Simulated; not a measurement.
Crystal: LaTe.

```xyz
2
Lattice="0.0000 3.2180 3.2180 3.2180 0.0000 3.2180 3.2180 3.2180 0.0000" Properties=species:S:1:pos:R:3 pbc="T T T"
La    0.0000    0.0000    0.0000
Te    3.2180    3.2180    3.2180
```

```yaml
Program: an electronic-structure code
Task: relaxation of cell and atoms
Functional: RPBE
Potentials_or_basis: all-electron LAPW, scalar-relativistic
Basis_error_allowed: 0.001 eV/atom
k_mesh: 7 × 7 × 7
Occupations: fermi-dirac, width 0.05 eV
Spin: no spin polarisation
```

At the start: volume 33.32 Å³/atom.

How do energy, volume and symmetry change on relaxing?

Over 5 steps the energy falls by 15.6 meV/atom and the volume is 35.12 Å³/atom (+5.4 %); space group Fm-3m (No. 225, to 0.05 Å).

The path:
```csv
step,energy change (eV),largest force (eV/Å),volume (Å³)
1,0.0000,0.0000,66.65
2,-0.0192,0.0000,72.63
3,-0.0310,0.0000,70.44
4,-0.0311,0.0000,70.23
5,-0.0311,0.0000,70.23
```

Final structure:
```
CELL_PARAMETERS angstrom
0.00000 3.27471 3.27471
3.27471 0.00000 3.27471
3.27471 3.27471 0.00000
ATOMIC_POSITIONS crystal
La 0.00000 0.00000 0.00000
Te 0.50000 0.50000 0.50000
```

Run time: a run of the RPBE cell relaxation behind this (2 atoms in its input) took 13 s (wall time) on 2 threads of Arm Neoverse V2, with a peak memory of 0.31 GiB. The host was shared, so the time is rough. The program was a development build.
